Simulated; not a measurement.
input.yaml

```yaml
crystal:
  lattice:
    - [4.1790923893, 0.0, 0.0]
    - [-2.0895461946, 3.6192001739, 0.0]
    - [0.0, 0.0, 6.8003943475]
  atoms:
    - { symbol: Sc, position: [0.0, 0.0, 0.5] }
    - { symbol: Sc, position: [0.0, 0.0, 0.0] }
    - { symbol: Si, position: [0.3333333333, 0.6666666667, 0.2960725791] }
    - { symbol: Si, position: [0.3333333333, 0.6666666667, 0.7039274209] }
    - { symbol: Au, position: [0.6666666667, 0.3333333333, 0.2145527614] }
    - { symbol: Au, position: [0.6666666667, 0.3333333333, 0.7854472386] }
basis:
  ecutwfc: 500
kpoints:
  mp_grid: { grid: [12, 12, 6] }
hamiltonian:
  xc: r2scan
scf:
  occupations: { method: gaussian, width: 0.1 }
output:
  forces: true
  stress: true
  eigenvalues: true
  write_density: true
  write_potential: true
  elf: true
  volumetric_format: npy
relax:
  adjacent_minimum: "off"
  f_tol: 0.01
  max_steps: 30
  cell: { stress_tol: 0.1, fix: [volume] }
```

Launched with
```bash
dft run input.yaml --threads 1 --pin off --max-ram 2560MiB --backend cpu --events-out ev --progress --plain --runs-dir out
```

Theory: DFT r2SCAN, scalar-relativistic, plane waves, PAW.

Abridged output:

```
Pseudopotentials: kind: paw
Pseudopotential: Sc, paw, valence charge 11, recommended cutoff 500 eV (meta_gga)
Pseudopotential: Si, paw, valence charge 4, recommended cutoff 500 eV (meta_gga)
Pseudopotential: Au, paw, valence charge 19, recommended cutoff 500 eV (meta_gga)
Functional definition: r2SCAN
Crystal: 6 atoms, lattice volume = 102.856 Å³
Basis set: ecut = 500 eV, 2635 PW (Γ), exchange–correlation on 128×128×200 points (64 copies of the dense FFT grid, shifted against one another)
Bands: 41, of which v1, the nominal top of the filled ones, is band 34 counted from 1 (33 counted from 0)
Symmetry: 12 space group operations
Space group: P-6m2 (ITA 187), of the structure as read, at distance tolerance 4.7e-5 Å
k-points: 76 of 864 (time reversal used)
Initial density: superposition of atomic densities (neutral atoms: chi_scale 0, normalization atom), corrected by the library's trained network
Initial wavefunctions: pseudopotential atomic-orbital guess
Functional: x = r2scan, c = r2scan; τ floored in thin density (d = 2e-4 eV/Å³)
SCF iter   1: F=—  HF=-31891.130310 eV  |F-HF|=—  |Δ(HF+E_count)|=         —  Δρ=1.61e-2  dr2=4.89e-1  dr2_τ=7.68e-2  ethr=1.77e-3  ⟨swp⟩=5.7  Hψ=11716  notcnv=0
SCF iter   2: F=—  HF=-31891.160825 eV  |F-HF|=—  |Δ(HF+E_count)|=   3.05e-2  Δρ=5.53e-3  dr2=6.16e-2  dr2_τ=7.62e-3  ethr=7.20e-4  ⟨swp⟩=3.1  Hψ=5759  notcnv=0  defer=108
SCF iter   3: F=—  HF=-31891.157792 eV  |F-HF|=—  |Δ(HF+E_count)|=   3.03e-3  Δρ=2.71e-3  dr2=8.35e-3  dr2_τ=4.70e-4  ethr=9.05e-5  ⟨swp⟩=2.4  Hψ=4436  notcnv=0  defer=108
SCF iter   4: F=—  HF=-31891.159576 eV  |F-HF|=—  |Δ(HF+E_count)|=   1.78e-3  Δρ=7.06e-4  dr2=6.64e-4  dr2_τ=3.20e-5  ethr=1.23e-5  ⟨swp⟩=2.0  Hψ=4380  notcnv=0  defer=108
SCF iter   5: F=—  HF=-31891.159824 eV  |F-HF|=—  |Δ(HF+E_count)|=   2.49e-4  Δρ=2.45e-4  dr2=9.45e-5  dr2_τ=6.51e-6  ethr=9.76e-7  ⟨swp⟩=2.0  Hψ=4375  notcnv=0  defer=108
SCF iter   6: F=—  HF=-31891.159880 eV  |F-HF|=—  |Δ(HF+E_count)|=   5.61e-5  Δρ=8.50e-5  dr2=9.74e-6  dr2_τ=5.03e-7  ethr=1.39e-7  ⟨swp⟩=2.0  Hψ=4507  notcnv=0  defer=108
SCF iter   7: F=—  HF=-31891.159883 eV  |F-HF|=—  |Δ(HF+E_count)|=   2.83e-6  Δρ=4.27e-5  dr2=4.64e-6  dr2_τ=2.30e-7  ethr=1.43e-8  ⟨swp⟩=2.0  Hψ=4863  notcnv=0  defer=108
SCF iter   8: F=—  HF=-31891.159883 eV  |F-HF|=—  |Δ(HF+E_count)|=   2.70e-7  Δρ=1.41e-5  dr2=2.73e-7  dr2_τ=9.73e-9  ethr=6.83e-9  ⟨swp⟩=2.0  Hψ=3405  notcnv=0  defer=108
SCF iter   9: F=-31891.159883 eV  HF=-31891.159883 eV  |F-HF|=1.08e-8  |Δ(HF+E_count)|=   7.29e-8  Δρ=3.86e-6  dr2=2.76e-8  dr2_τ=1.10e-9  ethr=1.47e-10  ⟨swp⟩=14.1  Hψ=21992  notcnv=0
SCF 1 converged in 9 iterations: F = -31891.159883 eV  dr2 = 2.76e-8
relax step   1: F+E_penalty+E_count = -31891.15988346 eV  Δ(F+E_penalty+E_count) = +0.000e0 eV  max|allowed force component| = 4.815e-2 eV/Å  Δτ_max = 0.0000 Å  P = +4.230 GPa  Ω = 102.856 Å³  fix = [volume]  reactions: volume +4.230 GPa (9 SCF iters, dr2 threshold 1.00e-7 eV, accepted)
Basis set: ecut = 500 eV, 2623 PW (Γ), exchange–correlation on 128×128×200 points (64 copies of the dense FFT grid, shifted against one another)
Initial density: handed on by an earlier stage of this run
Initial wavefunctions: those handed on with the density
SCF iter   1: F=—  HF=-31891.118614 eV  |F-HF|=—  |Δ(HF+E_count)|=         —  Δρ=2.28e-3  dr2=1.28e-2  dr2_τ=8.30e-2  ethr=1.85e-5  ⟨swp⟩=1.1  Hψ=14332  notcnv=0
SCF iter   2: F=—  HF=-31891.161112 eV  |F-HF|=—  |Δ(HF+E_count)|=   4.25e-2  Δρ=1.41e-3  dr2=3.73e-3  dr2_τ=1.11e-4  ethr=1.85e-5  ⟨swp⟩=2.4  Hψ=4973  notcnv=0
SCF iter   3: F=—  HF=-31891.160667 eV  |F-HF|=—  |Δ(HF+E_count)|=   4.44e-4  Δρ=3.45e-4  dr2=4.32e-4  dr2_τ=4.57e-5  ethr=5.48e-6  ⟨swp⟩=2.0  Hψ=4285  notcnv=0
SCF iter   4: F=—  HF=-31891.160636 eV  |F-HF|=—  |Δ(HF+E_count)|=   3.14e-5  Δρ=1.44e-4  dr2=3.03e-5  dr2_τ=1.17e-6  ethr=6.36e-7  ⟨swp⟩=2.4  Hψ=4085  notcnv=0
SCF iter   5: F=—  HF=-31891.160639 eV  |F-HF|=—  |Δ(HF+E_count)|=   2.57e-6  Δρ=5.67e-5  dr2=1.07e-5  dr2_τ=3.06e-7  ethr=4.45e-8  ⟨swp⟩=2.1  Hψ=4164  notcnv=0
SCF iter   6: F=-31891.160640 eV  HF=-31891.160639 eV  |F-HF|=9.20e-8  |Δ(HF+E_count)|=   8.47e-7  Δρ=1.82e-5  dr2=4.40e-7  dr2_τ=2.56e-8  ethr=8.82e-10  ⟨swp⟩=8.5  Hψ=23158  notcnv=0
SCF 2 converged in 6 iterations: F = -31891.160640 eV  dr2 = 4.40e-7
relax step   2: F+E_penalty+E_count = -31891.16063952 eV  Δ(F+E_penalty+E_count) = -7.561e-4 eV  max|allowed force component| = 5.305e-2 eV/Å  Δτ_max = 0.0149 Å  P = +3.678 GPa  Ω = 102.856 Å³  fix = [volume]  reactions: volume +3.678 GPa (6 SCF iters, dr2 threshold 6.00e-7 eV, accepted)
SCF iter   1: F=—  HF=-31891.150811 eV  |F-HF|=—  |Δ(HF+E_count)|=         —  Δρ=1.09e-3  dr2=2.84e-3  dr2_τ=2.17e-2  ethr=4.25e-6  ⟨swp⟩=1.4  Hψ=14244  notcnv=0
SCF iter   2: F=—  HF=-31891.162888 eV  |F-HF|=—  |Δ(HF+E_count)|=   1.21e-2  Δρ=7.41e-4  dr2=9.89e-4  dr2_τ=2.45e-5  ethr=4.18e-6  ⟨swp⟩=2.0  Hψ=5240  notcnv=0
SCF iter   3: F=—  HF=-31891.162754 eV  |F-HF|=—  |Δ(HF+E_count)|=   1.34e-4  Δρ=1.95e-4  dr2=1.16e-4  dr2_τ=1.80e-5  ethr=1.45e-6  ⟨swp⟩=2.0  Hψ=4328  notcnv=0
SCF iter   4: F=—  HF=-31891.162748 eV  |F-HF|=—  |Δ(HF+E_count)|=   5.74e-6  Δρ=8.24e-5  dr2=7.75e-6  dr2_τ=5.37e-7  ethr=1.71e-7  ⟨swp⟩=2.8  Hψ=4710  notcnv=0
SCF iter   5: F=—  HF=-31891.162748 eV  |F-HF|=—  |Δ(HF+E_count)|=   3.48e-7  Δρ=2.99e-5  dr2=2.82e-6  dr2_τ=6.65e-8  ethr=1.14e-8  ⟨swp⟩=2.0  Hψ=4183  notcnv=0
SCF iter   6: F=-31891.162749 eV  HF=-31891.162749 eV  |F-HF|=1.65e-8  |Δ(HF+E_count)|=   2.00e-7  Δρ=1.00e-5  dr2=1.43e-7  dr2_τ=8.15e-9  ethr=8.82e-10  ⟨swp⟩=7.5  Hψ=21525  notcnv=0
SCF 3 converged in 6 iterations: F = -31891.162749 eV  dr2 = 1.43e-7
relax step   3: F+E_penalty+E_count = -31891.16274870 eV  Δ(F+E_penalty+E_count) = -2.109e-3 eV  max|allowed force component| = 2.948e-3 eV/Å  Δτ_max = 0.0078 Å  P = +3.927 GPa  Ω = 102.856 Å³  energy of the carried Pulay correction = -2.167e-17 eV  fix = [volume]  reactions: volume +3.927 GPa (6 SCF iters, dr2 threshold 6.00e-7 eV, accepted)
Initial wavefunctions: pseudopotential atomic-orbital guess (no wavefunctions were taken with the density)
SCF iter   1: F=—  HF=-31891.162222 eV  |F-HF|=—  |Δ(HF+E_count)|=         —  Δρ=2.26e-4  dr2=1.03e-6  dr2_τ=2.68e-7  ethr=2.03e-7  ⟨swp⟩=3.1  Hψ=19339  notcnv=0
SCF iter   2: F=—  HF=-31891.162608 eV  |F-HF|=—  |Δ(HF+E_count)|=   3.86e-4  Δρ=1.15e-4  dr2=3.17e-7  dr2_τ=3.21e-6  ethr=1.51e-9  ⟨swp⟩=2.0  Hψ=4897  notcnv=0
SCF iter   3: F=—  HF=-31891.162753 eV  |F-HF|=—  |Δ(HF+E_count)|=   1.45e-4  Δρ=3.46e-6  dr2=2.09e-8  dr2_τ=1.32e-9  ethr=4.67e-10  ⟨swp⟩=2.0  Hψ=4897  notcnv=0
SCF iter   4: F=—  HF=-31891.162753 eV  |F-HF|=—  |Δ(HF+E_count)|=   2.25e-8  Δρ=1.95e-6  dr2=1.14e-8  dr2_τ=4.74e-10  ethr=3.07e-11  ⟨swp⟩=2.0  Hψ=4941  notcnv=0
SCF iter   5: F=—  HF=-31891.162753 eV  |F-HF|=—  |Δ(HF+E_count)|=   3.81e-9  Δρ=5.63e-7  dr2=6.65e-10  dr2_τ=4.95e-11  ethr=1.68e-11  ⟨swp⟩=2.1  Hψ=4374  notcnv=0
SCF iter   6: F=-31891.162753 eV  HF=-31891.162753 eV  |F-HF|=1.46e-11  |Δ(HF+E_count)|=  3.57e-10  Δρ=2.02e-7  dr2=5.48e-11  dr2_τ=3.22e-12  ethr=1.00e-12  ⟨swp⟩=6.7  Hψ=15098  notcnv=0
SCF 4 converged in 6 iterations: F = -31891.162753 eV  dr2 = 5.48e-11
SCF converged after 6 iterations
Free energy (F): -31891.162753 eV
Harris-Foulkes:  -31891.162753 eV  (|F-HF|=1.46e-11)
Internal energy: -31891.159838 eV  (E = F + TS)
E sigma→0 (E₀):  -31891.161296 eV
Entropy (-TS):   -0.002915 eV (-0.486 meV/atom)
Fermi energy:    15.282808 eV
--- Per-component energies (eV) ---
  E_band       = -906.434495
  E_kinetic    = 1819.446987
  E_local      = -6463.261274  (includes V_loc(G=0)·N_el)
  E_nonlocal   = 351.759665
  E_hartree    = 2659.978217
  E_xc         = -748.655835
  E_vxc        = -1011.347912  (∫ρ·V_xc dr)
  E_paw        = -22422.955528  (= ΣΔE_a)
  E_vpaw       = -989.302013  (= ΣTr[D̂ρ^β])
  E_aug_tail   = 0.001366  (compensation charges beyond the density's cutoff)
  E_vtau       = 66.312291  (kinetic-family band-sum trace: ∫τ·v_τ [+ j·A + Jᵃ·Aᵃ] dr)
  E_ewald      = -7086.490940
  E_core_change = -0.982497  (= ΣΔE_core)
  E_smearing   = -0.002915  (= −TS)
--- Forces (eV/Å), atoms counted from 1 ---
  atom   1  Sc     0.00000000     0.00000000     0.00000000
  atom   2  Sc     0.00000000     0.00000000     0.00000000
  atom   3  Si     0.00000000     0.00000000     0.00293917
  atom   4  Si     0.00000000     0.00000000    -0.00293917
  atom   5  Au     0.00000000     0.00000000     0.00250545
  atom   6  Au     0.00000000     0.00000000    -0.00250545
--- Stress (GPa, compression-positive) ---
        3.922196       0.000000       0.000000
        0.000000       3.922196       0.000000
        0.000000       0.000000       3.936951
  P = ⅓ Tr σ = 3.9271 GPa (39.271 kbar)
--- Band table (eV; the first three rows and the last of 76) ---
  k-point 0: bands = ["-94.3735", "-94.3716", "-45.2404", "-45.2404", "-45.2354", "-45.2354", "-45.0706", "-45.0142", "-37.2424", "-37.0203", "-14.9550", "-14.8848", "-14.8848", "-14.6981", "-14.6981", "-14.6760", "3.0399", "4.9184", "7.7939", "7.7939", "7.8197", "7.8197", "7.9596", "8.5381", "8.5381", "8.8606", "9.5305", "9.5305", "10.8743", "13.5024", "13.5024", "14.4563", "15.7202", "15.7202", "16.3355", "16.3355", "16.5135", "16.5135", "17.2978", "17.3072", "18.0739"]
  k-point 1: bands = ["-94.3735", "-94.3716", "-45.2404", "-45.2404", "-45.2354", "-45.2354", "-45.0703", "-45.0146", "-37.2424", "-37.0204", "-14.9486", "-14.8847", "-14.8847", "-14.6982", "-14.6982", "-14.6827", "3.1191", "4.7492", "7.7734", "7.7734", "7.8410", "7.8410", "8.0458", "8.5650", "8.5650", "8.8586", "9.4858", "9.4858", "11.0780", "13.6079", "13.6079", "14.3505", "15.6134", "15.6134", "16.0022", "16.0022", "16.5976", "16.6966", "16.6966", "17.3839", "17.9653"]
  k-point 2: bands = ["-94.3735", "-94.3716", "-45.2403", "-45.2403", "-45.2355", "-45.2355", "-45.0697", "-45.0152", "-37.2422", "-37.0205", "-14.9347", "-14.8845", "-14.8845", "-14.6984", "-14.6984", "-14.6972", "3.3333", "4.3744", "7.7542", "7.7542", "7.8615", "7.8615", "8.2546", "8.6278", "8.6278", "8.7655", "9.3888", "9.3888", "11.7163", "13.7451", "13.8833", "13.8833", "15.1564", "15.1564", "15.9302", "15.9302", "16.1583", "16.6511", "16.6511", "17.1886", "17.4913"]
  k-point 75: bands = ["-94.3735", "-94.3716", "-45.2417", "-45.2414", "-45.2366", "-45.2365", "-45.0689", "-45.0154", "-37.2403", "-37.0187", "-14.9200", "-14.9025", "-14.9015", "-14.7255", "-14.7188", "-14.6982", "4.9961", "5.8447", "8.1111", "8.1665", "8.3960", "8.4127", "8.5433", "8.6278", "8.6691", "8.6965", "8.9682", "9.8584", "10.0735", "10.2625", "11.1046", "11.6722", "12.7037", "14.5315", "15.2018", "15.8935", "16.4073", "16.4430", "16.9227", "17.5177", "17.7599"]
--- Relaxed structure (3 steps of the walk, 3 accepted, 1 SCFs on fresh bases) ---
  F+E_penalty+E_count = -31891.16275327 eV   max|allowed force component| = 2.939e-3 eV/Å   (the final SCF, on the basis selected at the relaxed cell)
  cell:  # Å, volume = 102.8558 Å³
    - [4.19125104, 0.0, 0.0]
    - [-2.09562552, 3.62972987, 0.0]
    - [0.0, 0.0, 6.76099622]
  atoms:
    - { symbol: Sc, position: [0.0, 0.0, 0.5] }
    - { symbol: Sc, position: [0.0, 0.0, 0.0] }
    - { symbol: Si, position: [0.33333333, 0.66666666, 0.29550547] }
    - { symbol: Si, position: [0.33333333, 0.66666666, 0.70449452] }
    - { symbol: Au, position: [0.66666666, 0.33333333, 0.21560009] }
    - { symbol: Au, position: [0.66666666, 0.33333333, 0.78439990] }
```

The relaxation met its thresholds.

It took 2.9 min on 1 thread of Intel(R) Xeon(R) Platinum 8488C (Sapphire Rapids), with other jobs on the host, peak memory 0.79 GiB.

Spin–orbit coupling is left out, which can shift energies with elements as heavy as these.